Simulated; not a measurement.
**SrFeO3: the effect of functional**

SrFeO3:

```
CELL_PARAMETERS angstrom
3.82881 0.00000 0.00000
0.00000 3.82881 0.00000
0.00000 0.00000 3.82881
ATOMIC_POSITIONS crystal
Sr 0.00000 0.00000 0.00000
Fe 0.50000 0.50000 0.50000
O 0.50000 0.50000 0.00000
O 0.50000 0.00000 0.50000
O 0.00000 0.50000 0.50000
```

The cell is a database's computed one.

Alike in all runs:

| Quantity | Value |
| --- | --- |
| Program | unnamed code |
| Task | band structure |
| Potentials or basis | built-in PAW |
| k mesh | 5 × 5 × 5 |
| Occupations | fermi-dirac, width 0.05 eV |
| Spin | collinear spin, ferromagnetic start |
| Starting moments | [0.0, 3.0, 0.0, 0.0, 0.0] μB |

**Question.** One run gave: pressure 6.0 GPa; moment 3.09 μB. Which functional did it use?
A. r2SCAN
B. revPBE
C. BLYP

**Answer.** C.

```csv
functional,cutoff,pressure (GPa),moment (μB)
revPBE,420 eV (not typed: the program's choice for these potentials),4.0,3.11
BLYP,420 eV (not typed: the program's choice for these potentials),6.0,3.09
r2SCAN,500 eV (not typed: the program's choice for these potentials),-0.7,3.80
```

Caveats: a cell with one magnetic atom can't hold antiferromagnetic order, which such compounds often take; the PAW data sets come from PBE, with cores solved anew for the run's functional, which leaves a small shift of forces and pressure; the magnetic or orbital state may not be the lowest (some runs).

Wall times with 5 atoms in the input: BLYP band structure, 6.4 s; revPBE band structure, 8.8 s; r2SCAN band structure, 13 s. They ran on 2 threads of Intel Xeon Platinum 8259CL (Skylake/Cascade Lake). Launch command: `dft run input.yaml --threads 2 --pin off --max-ram 5632MiB --backend cpu --events-out ev --progress --plain --runs-dir out`. This isn't a like-for-like benchmark. The hosts were shared, and the program was a development build.
